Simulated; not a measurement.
Crystal: GaP.

```xyz
4
Lattice="3.8417 0.0000 0.0000 -1.9209 3.3270 0.0000 0.0000 0.0000 6.3329" Properties=species:S:1:pos:R:3 pbc="T T T"
Ga    0.0000    2.2180    0.0003
Ga    1.9209    1.1090    3.1668
P     0.0000    2.2180    2.3682
P     1.9209    1.1090    5.5346
```

Measurements of this composition are mostly on another form, of space group No. 216.

Base run:

```yaml
Program: an electronic-structure code
Functional: revPBE
Potentials_or_basis: built-in PAW
Cutoff: "420 eV (not typed: the program's choice for these potentials)"
k_mesh: 8 × 8 × 4
Occupations: fermi-dirac, width 0.05 eV
Spin: no spin polarisation
```

Its results: band gap on the k mesh 1.44 eV, direct; pressure 4.0 GPa; largest force 0.005 eV/Å.

Q: The run is repeated on the same cell with these changes: functional from revPBE to PBE; k mesh from 8 × 8 × 4 to 6 × 6 × 3. What comes out?

A: Band gap on the k mesh 1.37 eV, direct; pressure 2.5 GPa; largest force 0.006 eV/Å.

Several settings changed at once, so the effect can't be laid on one alone.

Caveats: the PAW data sets come from PBE, with cores solved anew for the run's functional, which leaves a small shift of forces and pressure (some runs); odd divisions of the mesh miss points on the zone boundary, where band edges often lie, so the gap on the mesh can be too wide (some runs).

Wall times with 4 atoms in the input: PBE single point, 1.4 s; revPBE band structure, 11 s. They ran on 2 threads of Arm Neoverse V1. Launch command: `dft run input.yaml --threads 2 --pin off --max-ram 5120MiB --backend cpu --events-out ev --progress --plain --runs-dir out`. Each time covers all that its run computed. The hosts were shared, and the program was a development build.
